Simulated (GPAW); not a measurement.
Runs of GPAW 26.7.0 on TiO2. Symmetry: P4_2/mnm, No. 136, tetragonal system. Conventional cell: a = 4.600 Å, b = 4.600 Å, c = 2.959 Å, α = 90.00°, β = 90.00°, γ = 90.00°. Ti (site symmetry mmm) has 6 O at 1.95 to 1.98 Å as nearest neighbours. O (site symmetry m2m) has 3 Ti at 1.95 to 1.98 Å as nearest neighbours. The cell is a database's computed one.

```tsv
task	level	potentials or basis	cell	optimizer	fmax	max steps	target pressure	band path	gap on the mesh (eV)	pressure (GPa)	relaxed volume (Å³/atom)	largest force (eV/Å)
relaxation of cell and atoms	rSCAN	GPAW PAW data sets (gpaw-data 1.2.1), pw	relaxed to 1 GPa	FIRE	0.02 eV/Å	60	1 GPa	-	(b)	1.1	-	0.01
relaxation of cell and atoms	PBEsol	PAW data sets generated in the run's folder for this functional, pw	relaxed	LBFGS	0.02 eV/Å	100	-	-	1.85	0.1	10.37	-
band structure	PBEsol	PAW data sets generated in the run's folder for this functional, pw	as given	-	-	-	-	GXMGZRAZ,XR,MA	1.84	-1.4	-	0.03
band structure	GLLB-SC	the program's PAW data sets (release 1.2.1) made for this functional, pw	as given	-	-	-	-	GXMGZRAZ,XR,MA	3.78	-	-	-
relaxation of cell and atoms	BLYP	PAW data sets generated in the run's folder for this functional, pw	relaxed	BFGS	0.05 eV/Å	100	-	-	(a)	0.2	10.92	0.04
band structure	WC	PAW data sets generated in the run's folder for this functional, pw	as given	-	-	-	-	GXMGZRAZ,XR,MA	1.84	-1.4	-	0.02
```

Alike in all rows: no spin polarisation; k mesh 4 × 4 × 6; cutoff (eV) 800; smearing fermi-dirac 0.05 eV.

Task: Fill in the values left out.

Result: (a) 1.82; (b) 2.20.

Caveats: the real-space grid changes only in steps as the cell moves (some runs); the PAW data sets were made with another functional, which shifts forces and pressure a little (some runs); the GLLB-SC gap is the Kohn-Sham gap of the path plus the derivative discontinuity (some runs); a model potential gives levels but no total energy (some runs).

A k mesh can miss the band edges.

Runs at the PBE level aren't shown here.

Wall-clock times with 6 atoms in the input: WC band structure, 2.1 min; PBEsol band structure, 2.6 min; GLLB-SC band structure, 3.6 min; PBEsol cell relaxation, 5.8 min; BLYP cell relaxation, 7.4 min; rSCAN cell relaxation, 39 min. They ran on one thread of Arm Neoverse V1 or Intel Xeon Platinum 8488C (Sapphire Rapids). The times give a sense of scale, and aren't a controlled comparison. The hosts were shared with other jobs.
